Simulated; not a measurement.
GaAs:

```xyz
2
Lattice="-2.4781 2.6317 1.4848 2.4781 -2.6317 1.4848 2.4781 2.6317 -1.4848" Properties=species:S:1:pos:R:3 pbc="T T T"
As    0.0000    0.0000    2.8284
Ga    0.0000    2.6317    0.3031
```

Measurements of this composition are mostly on another form, of space group No. 216.

A run of the program on this cell left the log below. Logs are shortened: lines on timing, memory, paths and dates and some standing lists are left out, and cuts for length are marked.

```text
Warning: RAYON_NUM_THREADS=2 ignored (pool sized by the plan → 2); use --threads N
scf.n_extra_bands = 6 over 14 filled bands (N_el = 28.0): the run solves 20 bands
Engine: dft, x86_64-unknown-linux-gnu
Pseudopotentials: kind: paw
Pseudopotential: As, paw, valence charge 15, recommended cutoff 420 eV (normal), As.paw
Pseudopotential: Ga, paw, valence charge 13, recommended cutoff 420 eV (normal), Ga.paw
Functional definition: revPBE
  parameter kappa = 1.245
  parameter beta = 0.06672455060314922
  exchange = pbe_x(kappa = kappa, mu = beta*pi^2/3)
  correlation = pbe_c(beta = beta)
Crystal: 2 atoms, lattice volume = 38.733 Å³
Basis set: ecut = 420 eV, 777 PW (Γ), exchange–correlation on 54×54×54 points (8 copies of the dense FFT grid, shifted against one another)
Bands: 20, of which v1, the nominal top of the filled ones, is band 14 counted from 1 (13 counted from 0)
Symmetry: 4 space group operations
Space group: Imm2 (ITA 44), of the structure as read, at distance tolerance 3.4e-5 Å
k-points: 171 of 1000 (time reversal used)
Non-local potential: As, projectors of the file, l = 0: 2, l = 1: 2, l = 2: 3, l = 3: 1
Non-local potential: Ga, projectors of the file, l = 0: 2, l = 1: 2, l = 2: 3, l = 3: 1
PAW form: soft (Blöchl's): semilocal exchange-correlation on the pseudo side does not see the compensation charge
PAW frozen core: As, regenerated for the run's functional, and the local potential with it (the file was generated under x = pbe(κ = 0.804, μ = 0.2195149727645171), c = pbe(β = 0.06672455060314922))
PAW frozen core: Ga, regenerated for the run's functional, and the local potential with it (the file was generated under x = pbe(κ = 0.804, μ = 0.2195149727645171), c = pbe(β = 0.06672455060314922))
PAW one-centre angular grid: As, 590 points (default); XC on 64 Gauss nodes
PAW one-centre angular grid: Ga, 590 points (default); XC on 64 Gauss nodes
Initial density: superposition of atomic densities (neutral atoms: chi_scale 0, normalization atom), corrected by the library's trained network
Initial wavefunctions: pseudopotential atomic-orbital guess
Functional: x = revpbe(κ = 1.245, μ = 0.2195149727645171), c = pbe(β = 0.06672455060314922)
SCF iter   1: F=—  HF=-8647.258598 eV  |F-HF|=—  |Δ(HF+E_count)|=         —  Δρ=2.55e-3  dr2=2.11e-3  ethr=1.77e-3  ⟨swp⟩=5.5  Hψ=16725  notcnv=0  defer=37
preconditioner: auto → Kerker (q_TF=auto, 2.585 Å⁻¹)  [metal: Δε(μ)=0.015 eV  Ē_g=17.112 eV  σ=0.050 eV  W_gap=0.07  n_scr=16 (ndim 8)  ℏωp=25.3 eV  f_vac=0.000  D(μ)=1.16/eV (n_scr^D=4)]
SCF iter   2: F=—  HF=-8647.257760 eV  |F-HF|=—  |Δ(HF+E_count)|=   8.38e-4  Δρ=1.33e-3  dr2=9.20e-4  ethr=7.55e-6  ⟨swp⟩=2.0  Hψ=5714  notcnv=0  defer=85
SCF iter   3: F=—  HF=-8647.257610 eV  |F-HF|=—  |Δ(HF+E_count)|=   1.49e-4  Δρ=7.01e-4  dr2=2.23e-4  ethr=3.29e-6  ⟨swp⟩=2.1  Hψ=4147  notcnv=0  defer=85
SCF iter   4: F=—  HF=-8647.257534 eV  |F-HF|=—  |Δ(HF+E_count)|=   7.65e-5  Δρ=1.70e-4  dr2=1.05e-5  ethr=7.98e-7  ⟨swp⟩=2.0  Hψ=4720  notcnv=0  defer=85
SCF iter   5: F=—  HF=-8647.257532 eV  |F-HF|=—  |Δ(HF+E_count)|=   2.11e-6  Δρ=8.93e-5  dr2=2.26e-6  ethr=3.75e-8  ⟨swp⟩=2.0  Hψ=5403  notcnv=0  defer=85
SCF iter   6: F=—  HF=-8647.257533 eV  |F-HF|=—  |Δ(HF+E_count)|=   1.13e-6  Δρ=2.40e-5  dr2=1.89e-7  ethr=8.08e-9  ⟨swp⟩=2.0  Hψ=5600  notcnv=0  defer=85
SCF iter   7: F=-8647.257533 eV  HF=-8647.257533 eV  |F-HF|=1.08e-8  |Δ(HF+E_count)|=   8.98e-8  Δρ=7.62e-6  dr2=1.44e-8  ethr=3.57e-10  ⟨swp⟩=7.3  Hψ=16977  notcnv=0
SCF 1 converged in 7 iterations: F = -8647.257533 eV  dr2 = 1.44e-8
  greatest PAW one-centre occupation: 0.999 electrons in one spin orbital (limit 2), on the As atom at site 0 (counted from 0), in its partial waves of l = 2
NSCF: frozen V_eff on 185 k-points
SCF converged after 7 iterations
Free energy (F): -8647.257533 eV
Harris-Foulkes:  -8647.257533 eV  (|F-HF|=1.08e-8)
Internal energy: -8647.248101 eV  (E = F + TS)
E sigma→0 (E₀):  -8647.252817 eV
Entropy (-TS):   -0.009432 eV (-4.716 meV/atom)
Fermi energy:    10.681077 eV
--- Per-component energies (eV) ---
  E_band       = -250.722923
  E_kinetic    = 216.903500
  E_local      = -3343.232234  (includes V_loc(G=0)·N_el)
  E_nonlocal   = -248.300021
  E_hartree    = 1717.260420
  E_xc         = -148.198122
  E_vxc        = -136.691432  (∫ρ·V_xc dr)
  E_paw        = -3829.940320  (= ΣΔE_a)
  E_vpaw       = -173.919667  (= ΣTr[D̂ρ^β])
  E_aug_tail   = -0.000099  (compensation charges beyond the density's cutoff)
  E_ewald      = -3011.483541
  E_core_change = -0.257684  (= ΣΔE_core)
  E_smearing   = -0.009432  (= −TS)
  E_closure    = 0.000000  (closes the sum)
  Σ components = -8647.257533   (vs F -8647.257533, Δ=0.00e0)
--- Forces (eV/Å), atoms counted from 1 ---
  atom   1  As     0.00000000    -0.00000000    -0.01309419
  atom   2  Ga     0.00000000     0.00000000     0.01309629
  max |Σ_I F_I| component: 2.10e-6 eV/Å
--- Stress (GPa, compression-positive) ---
        1.806578       0.000000      -0.000000
        0.000000       0.407720      -0.000000
       -0.000000      -0.000000       1.308111
  P = ⅓ Tr σ = 1.1741 GPa (11.741 kbar)
--- Band table (eV; the first three rows and the last of 171) ---
  k-point 0: bands = ["-25.0961", "-25.0654", "-25.0516", "-25.0248", "-25.0226", "-4.3768", "-4.2294", "-4.2195", "-4.1911", "-4.1732", "-2.7227", "7.7017", "8.3875", "8.7444", "14.6537", "14.9839", "18.3375", "19.3194", "19.9429", "21.3370"]
  k-point 1: bands = ["-25.0961", "-25.0654", "-25.0515", "-25.0249", "-25.0224", "-4.3745", "-4.2271", "-4.2227", "-4.1910", "-4.1726", "-2.6305", "6.4907", "8.6839", "9.5685", "14.8987", "15.1322", "17.5754", "18.7434", "20.0089", "21.3299"]
  k-point 2: bands = ["-25.0961", "-25.0653", "-25.0514", "-25.0250", "-25.0219", "-4.3692", "-4.2312", "-4.2212", "-4.1912", "-4.1707", "-2.3607", "4.9593", "8.9991", "10.6041", "14.6527", "15.9137", "16.6657", "17.8891", "19.6609", "20.8633"]
  k-point 170: bands = ["-25.0961", "-25.0647", "-25.0507", "-25.0265", "-25.0189", "-4.4048", "-4.3602", "-4.1804", "-4.1691", "-4.1607", "0.0080", "4.8229", "5.0244", "5.2915", "13.5257", "16.9003", "21.4472", "21.8397", "23.6292", "26.7871"]
```

**Question.** What input gives this log?

**Answer.** Band structure with revPBE, no spin polarisation. The files as run (others can give the same):

input.yaml
```yaml
crystal:
  lattice:
    - [-2.47805, 2.631704, 1.484833]
    - [2.47805, -2.631704, 1.484833]
    - [2.47805, 2.631704, -1.484833]
  atoms:
    - { symbol: As, position: [0.952416, 0.952416, 0.0] }
    - { symbol: Ga, position: [0.602063, 0.102063, 0.5] }
hamiltonian:
  xc: revpbe
  pseudopotentials: { kind: paw }
kpoints:
  mp_grid: { grid: [10, 10, 10] }
  band_path:
    path:
      - [[0.0, 0.0, 0.0], [0.3295831545, 0.3295831545, -0.3295831545], [0.3012425056, 0.3579238034, -0.3012425056], [0.0, 0.5, 0.0], [0.25, 0.25, 0.25], [0.5, 0.0, 0.0], [0.6704168455, -0.3295831545, 0.3295831545], [0.5, -0.5, 0.5], [0.0, 0.0, 0.0], [-0.4716593511, 0.4716593511, 0.4716593511], [0.0, 0.0, 0.5], [0.25, 0.25, 0.25]]
      - [[-0.3012425056, 0.6420761966, 0.3012425056], [-0.4716593511, 0.4716593511, 0.4716593511]]
      - [[0.4716593511, -0.4716593511, 0.5283406489], [0.5, -0.5, 0.5]]
    npoints: 14
scf:
  occupations: { method: fermi_dirac, width: 0.05 }
  n_extra_bands: 6
output:
  forces: true
  stress: true
  eigenvalues: true
  fatbands: false
```

Potentials or basis: built-in PAW.
The run is started by
```console
$ dft run input.yaml --threads 2 --pin off --max-ram 5632MiB --backend cpu --events-out ev --progress --plain --runs-dir out
```

Caveat: the PAW data sets come from PBE, with cores solved anew for the run's functional, which leaves a small shift of forces and pressure.

Cost: the revPBE band structure behind this (2 atoms in its input) took 4.8 s of wall time on 2 threads of Intel Xeon 6975P-C (Granite Rapids), with a peak memory of 0.49 GiB. The host was shared with other jobs. The program was a development build.
